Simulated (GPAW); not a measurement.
Crystal: Zn2SeS.

```
CELL_PARAMETERS angstrom
3.90929 0.00000 0.00000
0.00000 3.90929 0.00000
0.00000 0.00000 5.52212
ATOMIC_POSITIONS crystal
Se 0.00000 0.00000 0.50000
Zn 0.00000 0.50000 0.23694
Zn 0.50000 0.00000 0.76306
S 0.50000 0.50000 0.00000
```

The cell comes from a database or a generator and needn't be the stable form of this composition.

Base run:

* Program: GPAW 26.7.0
* Functional: PBEsol
* Potentials or basis: PAW data sets generated in the run's folder for this functional
* Cutoff: 600 eV
* Basis: pw
* k mesh: 7 × 7 × 5
* Occupations: fermi-dirac, width 0.05 eV
* Spin: no spin polarisation

Its results: band gap on the k mesh 1.49 eV, direct; pressure -1.2 GPa.

Problem. The run is repeated on the same cell with these changes: spin from no spin polarisation to spin-orbit coupling, no magnetisation. What comes out?

Solution. Band gap on the k mesh 1.40 eV, direct; pressure -1.2 GPa.

Spin-orbit coupling splits the band edges, which narrows the gap.

Caveats: spin-orbit coupling was added after a scalar SCF, so levels and gaps hold it while energy, forces, pressure and moments don't (some runs); this program's spin-orbit splittings come out too wide for heavy elements (some runs).

Timing: of two timed runs behind this (PBEsol band structure; inputs of 4 atoms), the shorter needed 2.4 min of wall time and the longer 2.5 min, on one thread of Arm Neoverse V1. The hosts were shared with other jobs, which can slow a run.
